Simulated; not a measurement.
Property card for BaGaGeH

Theory: DFT r2SCAN, scalar-relativistic, plane waves, PAW.

Plane waves to 500 eV, a k mesh through Γ of 9×9×8 on the computed 4-atom cell and Gaussian smearing (0.02 eV); no spin polarisation.

The structure is relaxed at this level of theory with its symmetry kept. Whether it is the stable form of this composition wasn't checked.

Space group P3m1 (No. 156). a = 4.328 Å, b = 4.328 Å, c = 5.249 Å, α = 90.00°, β = 90.00°, γ = 120.00°
| atom | site | symmetry | x | y | z |
| --- | --- | --- | --- | --- | --- |
| Ba | 1a | 3m. | 0.0000 | 0.0000 | 0.9975 |
| Ga | 1c | 3m. | 0.6667 | 0.3333 | 0.5450 |
| Ge | 1b | 3m. | 0.3333 | 0.6667 | 0.4446 |
| H | 1c | 3m. | 0.6667 | 0.3333 | 0.8728 |

| Property | Result |
| --- | --- |
| Space group | P3m1 (No. 156) |
| Volume per atom | 21.28 Å³ |
| Formation energy from the elements' standard states (uncorrected) | -0.616 eV/atom |
| Generalised Kohn–Sham band gap | 0.56 eV, indirect from (-0.010, 0.005, -0.500) to A |
| Löwdin character of the top 1 eV of the valence band | Ge 4p 66 %, Ga 4p 12 %, unprojected 8 % |
| Electron masses at the edge by Cartesian direction of the standard setting (m_e; degenerate bands sorted by energy; no spin-orbit coupling) | x: 0.032; y: 0.032; z: 0.29 |
| Hole masses at the edge by Cartesian direction of the standard setting (m_e; degenerate bands sorted by energy; no spin-orbit coupling) | x: 0.42, 0.22; y: 0.98, 0.24; z: 1.0, 1.1 |
| Bader charges (e) | Ba (1 in the cell) 1.31, Ga (1 in the cell) 0.27, Ge (1 in the cell) -1.00, H (1 in the cell) -0.58 |

Spin-orbit coupling is left out, which matters for the bands of heavy elements.

Cost: 3 runs of about 5.3 core-minutes in all, on Arm Neoverse V1 (shared hosts).